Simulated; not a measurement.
# CdO (Monteponite) (Fm-3m): settings compared, part 2 of 2

Earlier steps stand in the parts before.

### 3 Band structure, PBEsol0

input.yaml reads:

```yaml
crystal:
  lattice:
    - [0.0, 2.3495, 2.3495]
    - [2.3495, 0.0, 2.3495]
    - [2.3495, 2.3495, 0.0]
  atoms:
    - { symbol: Cd, position: [0.0, 0.0, 0.0] }
    - { symbol: O, position: [0.5, 0.5, 0.5] }
hamiltonian:
  xc: { exchange: pbesol, correlation: pbesol, exx: { coeff: 0.25 } }
  pseudopotentials: { kind: paw }
kpoints:
  mp_grid: { grid: [5, 5, 5] }
  band_path:
    path:
      - [[0.0, 0.0, 0.0], [0.5, 0.0, 0.5], [0.5, 0.25, 0.75], [0.375, 0.375, 0.75], [0.0, 0.0, 0.0], [0.5, 0.5, 0.5], [0.625, 0.25, 0.625], [0.5, 0.25, 0.75], [0.5, 0.5, 0.5], [0.375, 0.375, 0.75]]
      - [[0.625, 0.25, 0.625], [0.5, 0.0, 0.5]]
    npoints: 4
scf:
  occupations: { method: fermi_dirac, width: 0.05 }
  n_extra_bands: 6
output:
  forces: true
  stress: true
  eigenvalues: true
  fatbands: false
  write_density: true
  write_potential: true
  elf: true
  volumetric_format: npy
```

Potentials or basis: built-in PAW.

Command:

```bash
> dft run input.yaml --threads 2 --pin off --max-ram 5632MiB --backend cpu --events-out ev --progress --plain --runs-dir out
```

The program printed:

```text
Warning: output.stress: scf.convergence.dr2_threshold = 1e-7 eV (the SCF's general default) is looser than the 2e-10 eV advised for a printed stress (1e-10 eV for each atom of the cell: 2). What an SCF threshold leaves in a stress goes as its square root, and in the free energy as the threshold itself, and one threshold admits the most on a small cell: of the crystals measured, under no hybrid functional and no lock of the moments, on runs that ended without the residual-converged pass, on stresses that held no estimate of that error, the worst erred by over 100 MPa in a component at 1e-7 eV an atom and by under 5 at 1e-10. Set scf.convergence.dr2_threshold to 2e-10 eV or tighter. The threshold is an SCF's pass mark: one that does not reach it within its budget of iterations ends unconverged, or closes short of it on a stop that the run arms, and scf.convergence.dr2_threshold's page says what that costs each kind of run
Warning: output.stress: scf.exx.energy_threshold = 1e-6 eV is looser than the 2e-8 eV advised for a stress under a hybrid functional (1e-8 eV for each atom of the cell: 2). Every SCF of the exchange loop can meet its threshold on dr2 while the loop round them stops early: no threshold on dr2 bounds what that leaves in the stress. Set scf.exx.energy_threshold to 2e-8 eV or tighter. The threshold is the loop's pass mark: a loop that does not reach it within its budget of cycles ends unconverged, and scf.exx.energy_threshold's page has the law
Warning: RAYON_NUM_THREADS=2 ignored (pool sized by the plan → 2); use --threads N
scf.n_extra_bands = 6 over 13 filled bands (N_el = 26.0): the run solves 19 bands
Engine: dft, aarch64-unknown-linux-gnu
Pseudopotentials: kind: paw
Pseudopotential: Cd, paw, valence charge 20, recommended cutoff 420 eV (normal), Cd.paw
Pseudopotential: O, paw, valence charge 6, recommended cutoff 420 eV (normal), O.paw
Functional definition: unnamed
  parameter a_1 = 0.25
  exchange = (1 - a_1)*pbe_x(mu = 0.12345679012345678) + a_1*exact_x
  correlation = pbe_c(beta = 0.046)
Crystal: 2 atoms, lattice volume = 25.939 Å³
Basis set: ecut = 420 eV, 531 PW (Γ), exchange–correlation on 48×48×48 points (8 copies of the dense FFT grid, shifted against one another)
Bands: 19, of which v1, the nominal top of the filled ones, is band 13 counted from 1 (12 counted from 0)
Symmetry: 48 space group operations
Space group: Fm-3m (ITA 225), of the structure as read, at distance tolerance 3.0e-5 Å
k-points: 10 of 125
Non-local potential: Cd, projectors of the file, l = 0: 3, l = 1: 2, l = 2: 2, l = 3: 1
Non-local potential: O, projectors of the file, l = 0: 2, l = 1: 2, l = 2: 1
PAW form: soft (Blöchl's): semilocal exchange-correlation on the pseudo side does not see the compensation charge
PAW frozen core: Cd, regenerated for the run's functional, and the local potential with it (the file was generated under x = pbe(κ = 0.804, μ = 0.2195149727645171), c = pbe(β = 0.06672455060314922))
PAW frozen core: O, regenerated for the run's functional, and the local potential with it (the file was generated under x = pbe(κ = 0.804, μ = 0.2195149727645171), c = pbe(β = 0.06672455060314922))
PAW one-centre angular grid: Cd, 590 points (default); XC on 64 Gauss nodes
PAW one-centre angular grid: O, 110 points (default); XC on 64 Gauss nodes
Initial density: superposition of atomic densities (neutral atoms: chi_scale 0, normalization atom), corrected by the library's trained network
Initial wavefunctions: pseudopotential atomic-orbital guess
Functional: x = pbesol(κ = 0.804, μ = 0.12345679012345678), c = pbesol(β = 0.046), warm-up for x = 0.75 pbesol(κ = 0.804, μ = 0.12345679012345678) + 0.25 exact, c = pbesol(β = 0.046)
SCF iter   1: F=—  HF=-8744.498581 eV  |F-HF|=—  |Δ(HF+E_count)|=         —  Δρ=1.70e-2  dr2=6.29e-2  ethr=1.77e-3  ⟨swp⟩=9.2  Hψ=872  notcnv=0
preconditioner: auto → none  [insulator: Δε(μ)=1.934 eV  Ē_g=18.376 eV  σ=0.050 eV  W_gap=0.96  n_scr=14 (ndim 8)  ℏωp=30.9 eV  f_vac=0.000  D(μ)=0.31/eV (n_scr^D=0)]
SCF iter   2: F=—  HF=-8744.483410 eV  |F-HF|=—  |Δ(HF+E_count)|=   1.52e-2  Δρ=5.65e-3  dr2=8.58e-3  ethr=2.42e-4  ⟨swp⟩=3.1  Hψ=398  notcnv=0  defer=3
iter 3 solved again at ethr=6.87e-7 eV; its pass at ethr=3.30e-5 eV (dr2=1.79e-4 eV) is discarded
SCF iter   3: F=—  HF=-8744.481637 eV  |F-HF|=—  |Δ(HF+E_count)|=   1.77e-3  Δρ=9.75e-4  dr2=1.42e-4  ethr=6.87e-7  ⟨swp⟩=3.0  Hψ=750  notcnv=0
eigensolver tolerance schedule: the retry pair's looser diagonalisation over-reported the residual by 0.25 of it (diagonalisation noise at 0.26 of the residual, at the tolerance the schedule requests for it); recorded, not acted on — ethr = c·dr2/N_el stays at c = 1.0e-1
SCF iter   4: F=—  HF=-8744.481599 eV  |F-HF|=—  |Δ(HF+E_count)|=   3.87e-5  Δρ=2.79e-4  dr2=1.07e-5  ethr=5.48e-7  ⟨swp⟩=3.0  Hψ=372  notcnv=0
SCF iter   5: F=—  HF=-8744.481599 eV  |F-HF|=—  |Δ(HF+E_count)|=   6.42e-7  Δρ=2.88e-5  dr2=1.89e-7  ethr=4.10e-8  ⟨swp⟩=2.5  Hψ=327  notcnv=0
SCF iter   6: F=-8744.481599 eV  HF=-8744.481599 eV  |F-HF|=5.46e-10  |Δ(HF+E_count)|=   1.40e-8  Δρ=6.58e-6  dr2=5.60e-9  ethr=7.28e-10  ⟨swp⟩=3.1  Hψ=393  notcnv=0
SCF 1 converged in 6 iterations: F = -8744.481599 eV  dr2 = 5.60e-9
Initial density: handed on by an earlier stage of this run
Initial wavefunctions: those handed on with the density
Functional: x = 0.75 pbesol(κ = 0.804, μ = 0.12345679012345678) + 0.25 exact, c = pbesol(β = 0.046)
Frozen-core exchange: fock
iter 1 solved again at ethr=1.96e-4 eV; its pass at ethr=1.00e-1 eV (dr2=5.10e-2 eV) is discarded
SCF iter   1: F=—  HF=-8769.184669 eV  |F-HF|=—  |Δ(HF+E_count)|=         —  Δρ=1.38e-2  dr2=5.48e-2  ethr=1.96e-4  ⟨swp⟩=3.2  Hψ=789  notcnv=0
preconditioner: auto → none  [insulator: Δε(μ)=1.028 eV  Ē_g=21.852 eV  σ=0.050 eV  W_gap=1.00  n_scr=14 (ndim 8)  ℏωp=30.9 eV  f_vac=0.000  D(μ)=0.00/eV (n_scr^D=0)]
SCF iter   2: F=—  HF=-8769.192066 eV  |F-HF|=—  |Δ(HF+E_count)|=   7.40e-3  Δρ=7.29e-3  dr2=5.82e-3  ethr=1.87e-4  ⟨swp⟩=3.0  Hψ=458  notcnv=0
SCF iter   3: F=—  HF=-8769.191670 eV  |F-HF|=—  |Δ(HF+E_count)|=   3.97e-4  Δρ=3.29e-3  dr2=8.94e-4  ethr=2.13e-5  ⟨swp⟩=2.2  Hψ=326  notcnv=0
SCF iter   4: F=—  HF=-8769.191406 eV  |F-HF|=—  |Δ(HF+E_count)|=   2.63e-4  Δρ=9.31e-4  dr2=2.16e-4  ethr=3.42e-6  ⟨swp⟩=3.0  Hψ=390  notcnv=0
SCF iter   5: F=-8769.191328 eV  HF=-8769.191330 eV  |F-HF|=1.78e-6  |Δ(HF+E_count)|=   7.61e-5  Δρ=8.90e-5  dr2=1.80e-6  ethr=8.17e-7  ⟨swp⟩=2.9  Hψ=357  notcnv=0
SCF 2 stopped early in 5 iterations: F = -8769.191328 eV  dr2 = 1.80e-6
hybrid outer 1: dexx = +2.538e-2 eV, tail = 4.34e-5 eV
Frozen-core exchange: fock
SCF iter   1: F=—  HF=-8769.191379 eV  |F-HF|=—  |Δ(HF+E_count)|=         —  Δρ=7.14e-5  dr2=3.53e-7  ethr=8.34e-7  ⟨swp⟩=4.2  Hψ=473  notcnv=0
preconditioner: auto → none  [insulator: Δε(μ)=1.633 eV  Ē_g=21.777 eV  σ=0.050 eV  W_gap=1.00  n_scr=14 (ndim 8)  ℏωp=30.9 eV  f_vac=0.003  D(μ)=0.00/eV (n_scr^D=0)]
SCF iter   2: F=—  HF=-8769.191379 eV  |F-HF|=—  |Δ(HF+E_count)|=   6.78e-7  Δρ=4.27e-5  dr2=1.45e-7  ethr=1.19e-9  ⟨swp⟩=4.1  Hψ=502  notcnv=0
SCF iter   3: F=—  HF=-8769.191379 eV  |F-HF|=—  |Δ(HF+E_count)|=   1.81e-8  Δρ=2.14e-5  dr2=9.77e-8  ethr=5.52e-10  ⟨swp⟩=3.2  Hψ=383  notcnv=0  defer=2
SCF iter   4: F=-8769.191379 eV  HF=-8769.191379 eV  |F-HF|=1.61e-9  |Δ(HF+E_count)|=   3.91e-8  Δρ=3.09e-6  dr2=1.85e-9  ethr=3.58e-10  ⟨swp⟩=3.2  Hψ=356  notcnv=0
SCF 3 converged in 4 iterations: F = -8769.191379 eV  dr2 = 1.85e-9
  Residual-converged pass: ⟨swp⟩=3.0  Hψ=353  notcnv=0  max |occ|·‖R‖ = 2.4e-6 eV (tolerance 2.4e-6 eV)  dr2=1.86e-9  dr2_onsite=3.34e-10  max |Δocc| = 5.7e-16
hybrid outer 2: dexx = +6.452e-7 eV, tail = 3.50e-8 eV, Δε = 4.60e-3 eV (about 1.55e-4 eV left of the loop's levels)
NSCF: frozen V_eff on 42 k-points
hybrid SCF converged: 2 outer / 9 inner (+6 warm-up), last move |dexx| = 6.45e-7 eV, tail = 3.50e-8 eV
Stability not checked: this state was not tested for a lower state beside it, because the functional holds exact exchange (a hybrid, or Hartree-Fock), whose exchange loop this test does not read (fock_operator; see scf.lower_state_search)
Free energy (F): -8769.191379 eV
Frozen-core exchange: fock
Harris-Foulkes:  -8769.191379 eV  (|F-HF|=1.61e-9)
Internal energy: -8769.191379 eV  (E = F + TS)
E sigma→0 (E₀):  -8769.191379 eV
Entropy (-TS):   -0.000000 eV (-0.000 meV/atom)
Fermi energy:    11.922578 eV
--- Per-component energies (eV) ---
  E_band       = -433.925486
  E_kinetic    = 680.957783
  E_local      = -3039.931726  (includes V_loc(G=0)·N_el)
  E_nonlocal   = 87.377575
  E_hartree    = 1408.101912
  E_xc         = -191.367206
  E_vxc        = -242.062177  (∫ρ·V_xc dr)
  E_exx        = -118.404956  (= α·E_x^exact, valence–valence)
  E_paw        = -4131.973635  (= ΣΔE_a)
  E_vpaw       = -499.667272  (= ΣTr[D̂ρ^β])
  E_aug_tail   = 0.002372  (compensation charges beyond the density's cutoff)
  E_ewald      = -3463.600073
  E_core_change = -0.353424  (= ΣΔE_core)
  E_smearing   = -0.000000  (= −TS)
  E_closure    = -0.000001  (closes the sum)
  Σ components = -8769.191379   (vs F -8769.191379, Δ=0.00e0)
--- Forces (eV/Å), atoms counted from 1 ---
  atom   1  Cd    -0.00000000    -0.00000000     0.00000000
  atom   2  O      0.00000000     0.00000000    -0.00000000
  max |Σ_I F_I| component: 7.76e-30 eV/Å
--- Stress (GPa, compression-positive) ---
       -4.467622       0.000000       0.000000
        0.000000      -4.467622       0.000000
        0.000000      -0.000000      -4.467622
  P = ⅓ Tr σ = -4.4676 GPa (-44.676 kbar)
--- Band table (eV; the first three rows and the last of 10) ---
  k-point 0: bands = ["-93.9017", "-53.6742", "-53.6742", "-53.6742", "-7.7865", "3.5982", "3.5982", "3.5982", "3.8512", "3.8512", "9.7470", "9.7470", "9.7470", "12.6556", "27.8205", "30.5918", "30.5918", "30.5918", "32.2763"]
  k-point 1: bands = ["-93.9013", "-53.6808", "-53.6752", "-53.6752", "-7.5144", "3.4135", "3.4582", "3.4582", "3.8271", "3.8271", "7.9319", "10.2506", "10.2506", "15.1129", "24.7731", "28.3400", "28.3400", "29.9634", "32.7846"]
  k-point 2: bands = ["-93.9005", "-53.6916", "-53.6768", "-53.6768", "-7.0299", "2.8222", "3.0068", "3.0068", "4.1086", "4.1086", "7.0253", "11.0224", "11.0224", "17.3627", "21.5969", "25.8282", "25.8282", "31.0221", "34.9125"]
  k-point 9: bands = ["-93.9001", "-53.6886", "-53.6844", "-53.6803", "-7.0112", "3.3133", "3.3622", "3.5036", "4.2118", "4.3217", "7.5421", "8.3728", "9.7508", "19.4863", "21.7085", "22.8162", "25.5305", "30.9598", "33.4979"]
```

Run time: 64 s. Hardware: 2 threads of Arm Neoverse V1, shared host; peak memory 0.61 GiB.

Results:

```
Free energy             : -8769.1914 eV
Pressure                : -4.5 GPa
Band gap on the k mesh  : 1.63 eV, indirect (least direct gap 2.91 eV)
Band gap along the path : 1.50 eV, indirect (least direct gap 2.91 eV)
```

Levels at the corners of the path, in eV from the valence-band top:
| point | band 10 | band 11 | band 12 | band 13 | band 14 | band 15 | band 16 | band 17 |
| --- | --- | --- | --- | --- | --- | --- | --- | --- |
| Γ | -7.31 | -1.41 | -1.41 | -1.41 | 1.50 | 16.66 | 19.44 | 19.44 |
| X | -6.55 | -4.68 | -2.51 | -2.51 | 6.26 | 11.08 | 13.35 | 16.10 |
| W | -6.67 | -3.27 | -3.27 | -1.99 | 8.54 | 11.34 | 11.34 | 13.25 |
| K | -6.85 | -3.72 | -3.11 | -1.39 | 7.90 | 10.96 | 11.11 | 15.62 |
| Γ | -7.31 | -1.41 | -1.41 | -1.41 | 1.50 | 16.66 | 19.44 | 19.44 |
| L | -7.00 | -4.18 | 0.00 | 0.00 | 6.47 | 10.06 | 14.31 | 14.31 |
| U | -6.85 | -3.72 | -3.11 | -1.39 | 7.90 | 10.96 | 11.11 | 15.62 |
| W | -6.67 | -3.27 | -3.27 | -1.99 | 8.54 | 11.34 | 11.34 | 13.25 |
| L | -7.00 | -4.18 | 0.00 | 0.00 | 6.47 | 10.06 | 14.31 | 14.31 |
| K | -6.85 | -3.72 | -3.11 | -1.39 | 7.90 | 10.96 | 11.11 | 15.62 |
| U | -6.85 | -3.72 | -3.11 | -1.39 | 7.90 | 10.96 | 11.11 | 15.62 |
| X | -6.55 | -4.68 | -2.51 | -2.51 | 6.26 | 11.08 | 13.35 | 16.10 |

Caveat: the k mesh is coarse (spacing up to 0.46 Å⁻¹), so the values aren't converged, least of all with exact exchange; the k mesh misses the band edges, so the gap on the mesh is wider than the one along the path; the pressure holds a Pulay correction of +0.5 GPa for the finite cutoff; the PAW data sets come from PBE, with cores solved anew for the run's functional, which leaves a small shift of forces and pressure; the thresholds are loose for stress.
